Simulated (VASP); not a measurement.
The system is WO3.

```
W O
1.0
     3.80620    0.00000    0.00000
     0.00000    3.80620    0.00000
     0.00000    0.00000    3.80620
W O
1 3
Direct
  0.00000 0.00000 0.00000
  0.50000 0.00000 0.00000
  0.00000 0.50000 0.00000
  0.00000 0.00000 0.50000
```

The cell comes from a database or a generator and needn't be the stable form of this composition.

| Item | Value |
| --- | --- |
| Program | VASP 6.6.1 |
| Task | single point |
| Functional | PBE |
| Potentials or basis | VASP PAW PBE potentials, release 64 (W_sv, O) |
| Cutoff | 520 eV |
| k mesh | 7 × 7 × 7 |
| Occupations | fermi-dirac, width 0.05 eV |
| Spin | no spin polarisation |

On this cell: pressure 5.4 GPa; largest force zero by symmetry; band gap on the k mesh 0.69 eV, indirect (least direct gap 1.69 eV).

The same run follows on a disturbed copy (atoms moved at random, drawn with an rms of 0.05 Å):

```xyz
4
Lattice="3.8062 0.0000 0.0000 0.0000 3.8062 0.0000 0.0000 0.0000 3.8062" Properties=species:S:1:pos:R:3 pbc="T T T"
W     0.0402   -0.0244   -0.0205
O     1.9116   -0.0345    0.0010
O     0.0032    1.8668    0.0274
O    -0.0122   -0.0359    1.9506
```

**Question.** What changes?

**Answer.** The energy moves by -1.0 meV/atom; pressure 6.2 GPa; largest force 0.485 eV/Å; band gap on the k mesh 0.80 eV, indirect (least direct gap 1.82 eV).

Forces on the atoms (eV/Å):
```
W    0.290  0.085 -0.184
O   -0.255 -0.041  0.373
O   -0.040 -0.010  0.295
O    0.005 -0.035 -0.484
```

Stress tensor (GPa, compression positive):
```
6.01 0.00 0.04
0.00 5.16 0.03
0.04 0.03 7.58
```

The energy falls, though the first cell shows no forces: that form is unstable against this distortion, unless noise or another electronic state is at work.

Caveats: spin-orbit coupling is left out, which moves the levels of the heavy elements; an odd mesh through Γ misses points on the zone boundary, where band edges often lie.

Cost: of two timed runs behind this (PBE single point; inputs of 4 atoms), the shorter took 12 s of wall time and the longer 1.9 min, on one MPI rank of AMD EPYC 9R45 (Zen 5). Launch command: `mpirun -np 1 vasp_std > vasp.out`. The hosts were shared with other jobs.
